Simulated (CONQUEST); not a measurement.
**AlIr under changes of volume**

One of the cells (13.427 Å³/atom); the others are scaled copies at fixed shape and fractional positions:

```
CELL_PARAMETERS angstrom
2.99455 0.00000 0.00000
0.00000 2.99455 0.00000
0.00000 0.00000 2.99455
ATOMIC_POSITIONS crystal
Ir 0.50000 0.50000 0.50000
Al 0.00000 0.00000 0.00000
```

The cell comes from a database or a generator and needn't be the stable form of this composition.

```yaml
Program: CONQUEST 1.3
Functional: LDA
Potentials_or_basis: PseudoDojo NC LDA, SZ, grid of 24 × 24 × 24 points
k_mesh: 6 × 6 × 6
Occupations: methfessel-paxton of order 2, width 0.2 eV
Spin: collinear spin, ferromagnetic start
Starting_moments: "[0.6, 0.0] μB"
```

```csv
volume (Å³/atom),energy over the lowest point (meV/atom),pressure (GPa)
12.621,?,?
12.890,147.54,31.6
13.158,99.40,26.1
13.427,59.79,20.7
13.695,31.01,12.8
13.964,12.12,9.3
14.232,0.00,5.4
```

Question: What does the run at 12.621 Å³/atom give?

Answer: Energy over the lowest point 206.06 meV/atom; pressure 39.6 GPa.

Worked out: A Birch-Murnaghan fit of order 3 (a polynomial in V^(-2/3)) to the other rows has its minimum at 14.49 Å³/atom, just outside them, with B0 = V·E''(V) = 239 GPa (rough, since the energies scatter). It gives 207.85 meV/atom at 12.621 Å³/atom, against the run's 206.06, and -dE/dV = 39.3 GPa, against 39.6.

Caveats: the atomic basis is small; the basis of atomic orbitals isn't converged, which shifts pressures, moduli and gaps.

Run times: 7 timed runs behind this (LDA equation of state) took 19 to 21 s of wall time each (median 19 s), on one thread of Intel Xeon Platinum 8488C (Sapphire Rapids). Launch command: `Conquest`. The hosts were shared with other jobs.
